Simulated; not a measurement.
K2Te (started from an entry of an open crystallographic database) was relaxed with 5 functionals, cell and atoms free, the symmetry of the start kept (meshes: PBE 6×6×6, r2SCAN 6×6×6, PBEsol 6×6×6, LDA 6×6×6, HSE06 4×4×4). Calculated for a static, non-magnetic cell.

The PBE result:
Space group Fm-3m (No. 225). a = 8.230 Å, b = 8.230 Å, c = 8.230 Å, α = 90.00°, β = 90.00°, γ = 90.00°

| atom | site | symmetry | x | y | z |
| --- | --- | --- | --- | --- | --- |
| K | 8c | -43m | 0.2500 | 0.7500 | 0.7500 |
| Te | 4a | m-3m | 0.0000 | 0.0000 | 0.0000 |

The symmetry is Fm-3m (No. 225, cubic); conventional cell a = 8.230 Å, 46.45 Å³ an atom. Around K lie 4 Te at 3.56 Å; around Te lie 8 K at 3.56 Å.

Q: How does the cell change with HSE06?

A: a = 8.187 Å; the volume differs by -1.5 % from PBE's. K has 4 Te at 3.55 Å; Te has 8 K at 3.55 Å.

Q: What lattice does r2SCAN give?

A: a = 8.182 Å; the volume differs by -1.7 % from PBE's. Around K lie 4 Te at 3.54 Å; around Te lie 8 K at 3.54 Å.

Q: Held at the r2SCAN cell, what mean stress do LDA and PBE find, and does its sign point to their own minimum?

A: Yes. LDA -1.29 GPa, and its relaxed volume is -8.9 % from r2SCAN's; PBE +0.25 GPa, and its relaxed volume is +1.8 % from r2SCAN's. Compression counts positive, so a positive stress asks for a larger cell.

Wall-clock times with 3 atoms in the input: LDA single point, 1.5 s; PBE band structure, 3.2 s; LDA relaxation, 3.9 s; PBEsol relaxation, 4.2 s; PBE relaxation, 5.1 s; r2SCAN relaxation, 13 s; HSE06 relaxation, 56 s. They ran on 2 threads of Intel Xeon Platinum 8488C (Sapphire Rapids). Each time covers all that its run computed. The hosts were shared with other jobs. The program was a development build.
